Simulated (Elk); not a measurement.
The system is PbS.

```xyz
2
Lattice="2.1127 1.2197 3.4519 -2.1127 1.2197 3.4519 0.0000 -2.4395 3.4519" Properties=species:S:1:pos:R:3 pbc="T T T"
Pb    0.0000    0.0000   10.1545
S     0.0000    0.0000    4.9193
```

The cell is a database's computed one.

Base run:

```yaml
Program: Elk 11.2.3 (patched build)
Functional: PBEsol
Potentials_or_basis: APW+lo
rgkmax: 8
k_mesh: 8 × 8 × 8
Occupations: fermi-dirac, width 0.05 eV
Spin: no spin polarisation
```

Its results: band gap on the k mesh 0.35 eV, direct.

Q: The run is repeated on the same cell with these changes: functional from PBEsol to TB-mBJ. What comes out?

A: Band gap on the k mesh 1.10 eV, direct.

Caveats: spin-orbit coupling is left out, which as a rule narrows the gap of such compounds by several tenths of an eV; some core charge leaks from the spheres; this is a model potential without an energy functional, so only levels have meaning (some runs).

Wall times with 2 atoms in the input: PBEsol band structure, 64 s; TB-mBJ band structure, 7.2 min. They ran on 2 threads of Arm Neoverse V2. Launch command: `OMP_NUM_THREADS=2 elk`. The times give a sense of scale, and aren't a controlled comparison. The hosts were shared, so the times are rough.
